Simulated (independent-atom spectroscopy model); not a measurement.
## Ba₂ZnN₂: microprobe k-ratios

Material: Ba₂ZnN₂, density 5.432 g/cm³ (from a cell in the Crystallography Open Database). k-ratios are calculated against notional pure-element standards by Monte Carlo with 8000 tracks; absorption is included, secondary fluorescence is not, and H to Be give no line. Absorption of lines under 1 keV comes from tables that are poor there, so their k-ratios are uncertain by tens of per cent; lines near an edge of the matrix are ill-defined too.

Beam 20 keV at normal incidence, take-off angle 40°.

| line | mass share (%) | k-ratio | k / mass fraction | escaping fraction | mean depth (nm) |
| --- | --- | --- | --- | --- | --- |
| Ba Lα | 74.6 | 0.704 | 0.94 | 0.89 | 470 |
| Zn Kα | 17.8 | 0.185 | 1.04 | 0.93 | 390 |
| N Kα | 7.6 | 0.0398 | 0.52 | 0.16 | 580 |

Run: 1.2 s of CPU time on 1 thread of Intel(R) Xeon(R) Processor @ 2.60GHz (shared host), peak memory 0.87 GiB. The time includes the standards where they had not yet been cached.
